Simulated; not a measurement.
A relaxation computed with an electronic-structure code, from input to last step.

```yaml
crystal:
  lattice:
    - [9.0, 0.0, 0.0]
    - [0.0, 13.1, 0.0]
    - [0.0, 0.0, 13.1]
  atoms:
    - { symbol: Hg, position: [0.5, 0.5001312326, 0.5002862326] }
    - { symbol: I, position: [0.5, 0.6484189481, 0.3589179358] }
    - { symbol: I, position: [0.5, 0.3515810519, 0.6410820642] }
basis:
  ecutwfc: 420
kpoints:
  mp_grid: { grid: [1, 1, 1] }
hamiltonian:
  xc: pbe
  dispersion: d3bj
scf:
  occupations: { method: gaussian, width: 0.01 }
output:
  forces: true
  eigenvalues: true
relax:
  adjacent_minimum: "off"
  f_tol: 0.01
  max_steps: 60
```

```bash
dft run input.yaml --threads 2 --pin off --max-ram 5120MiB --backend cpu --events-out ev --progress --plain --runs-dir out
```

Level of theory: DFT PBE+D3(BJ), scalar-relativistic, plane waves, PAW.

Of 4 frames 4 are shown, positions in Å and forces in eV/Å; the SCF threshold varies from step to step.

```xyz
3
Lattice="9.0000 0.0000 0.0000 0.0000 13.1000 0.0000 0.0000 0.0000 13.1000" Properties=species:S:1:pos:R:3:forces:R:3 pbc="T T T" step=1 free_energy_over_end_meV_per_atom=23.08
Hg    4.5000    6.5517    6.5537    0.0000    0.0100   -0.0170
I     4.5000    8.4943    4.7018    0.0000   -0.5400    0.5170
I     4.5000    4.6057    8.3982    0.0000    0.5300   -0.5000
3
Lattice="9.0000 0.0000 0.0000 0.0000 13.1000 0.0000 0.0000 0.0000 13.1000" Properties=species:S:1:pos:R:3:forces:R:3 pbc="T T T" step=2 free_energy_over_end_meV_per_atom=1.34
Hg    4.5000    6.5512    6.5519    0.0000   -0.0010    0.0000
I     4.5000    8.4169    4.7766    0.0000    0.1530   -0.1440
I     4.5000    4.6837    8.3253    0.0000   -0.1510    0.1450
3
Lattice="9.0000 0.0000 0.0000 0.0000 13.1000 0.0000 0.0000 0.0000 13.1000" Properties=species:S:1:pos:R:3:forces:R:3 pbc="T T T" step=3 free_energy_over_end_meV_per_atom=0.06
Hg    4.5000    6.5507    6.5515    0.0000    0.0010   -0.0010
I     4.5000    8.4343    4.7605    0.0000   -0.0320    0.0300
I     4.5000    4.6667    8.3418    0.0000    0.0310   -0.0290
3
Lattice="9.0000 0.0000 0.0000 0.0000 13.1000 0.0000 0.0000 0.0000 13.1000" Properties=species:S:1:pos:R:3:forces:R:3 pbc="T T T" step=4 free_energy_over_end_meV_per_atom=0.00
Hg    4.5000    6.5506    6.5513    0.0000    0.0000    0.0000
I     4.5000    8.4313    4.7635    0.0000    0.0000    0.0000
I     4.5000    4.6699    8.3390    0.0000    0.0000    0.0000
```

Time: 18 s on 2 threads of Intel(R) Xeon(R) Platinum 8488C (Sapphire Rapids), on a shared host, peak memory 0.94 GiB.

Spin–orbit coupling is left out, which can shift energies with elements as heavy as these.